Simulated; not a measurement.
## How far is PAW off for TlF?

```xyz
2
Lattice="-1.8855 1.8855 3.0575 1.8855 -1.8855 3.0575 1.8855 1.8855 -3.0575" Properties=species:S:1:pos:R:3 pbc="T T T"
Tl    0.0000    0.0000    0.0000
F     0.0000    0.0000    3.0575
```

Atom numbers follow the list: Tl1, F2.

The cell comes from COD entry 1542071, which wasn't checked; take it as a given geometry.

No spin–orbit coupling, which matters for the heavy atoms here.

Methods: DFT, PBE, PAW with the program's default frozen-core files, scalar-relativistic; DFT, PBE, all-electron PAW with datasets made for the crystal, scalar-relativistic; DFT, PBE, all-electron LAPW, scalar-relativistic.

For PAW: a Γ-centred 10×10×10 k mesh, Fermi–Dirac smearing of 0.02 eV, cutoff 420 eV, no spin polarisation. The crystal-made all-electron datasets (AE datasets) take a cutoff of 260 eV at this cell. LAPW targets a basis error of 0.25 meV/atom. The runs share mesh, smearing and spin set-up. Plane-wave (PAW) pressures include the program's estimate of the Pulay term.

Stress and pressure are positive in compression.

Spin–orbit coupling is left out, which moves gradients at and beside heavy atoms by some per cent and at worst by a factor of two.

Levels count from the top of the valence band.

```tsv
quantity	PAW	AE datasets	LAPW
pressure (GPa)	3.42	3.41	3.41
stress xx (GPa)	5.18	5.16	5.16
stress zz (GPa)	-0.09	-0.09	-0.09
band gap (eV)	1.970	1.969	1.969
highest filled level at S0 (eV)	-0.680	-0.680	-0.680
lowest empty level at S0 (eV)	3.635	3.636	3.636
highest filled level at P (eV)	-1.431	-1.431	-1.431
lowest empty level at P (eV)	5.059	5.059	5.059
highest filled level at M (eV)	-2.913	-2.914	-2.914
lowest empty level at M (eV)	3.089	3.091	3.091
field gradient Vzz at Tl1 (10²¹ V/m²)	?	?	–
field gradient Vzz at F2 (10²¹ V/m²)	-0.20	-0.20	–
```

**Question.** Fill in "PAW" for the row "field gradient Vzz at Tl1 (10²¹ V/m²)".

**Answer.** 14.87.

**Question.** Give the missing entry: row "field gradient Vzz at Tl1 (10²¹ V/m²)", column "AE datasets".

**Answer.** 15.39.

Cost: 3 timed runs behind this (inputs of 2 atoms) took 13 to 27 s of wall time each, on one thread of Intel Xeon 6975P-C (Granite Rapids). Launch command: `dft run input.yaml --threads 1 --pin off --max-ram 2048MiB --backend cpu --events-out ev --progress --plain --runs-dir out`. The hosts were shared, so the times are rough. The program was a development build.
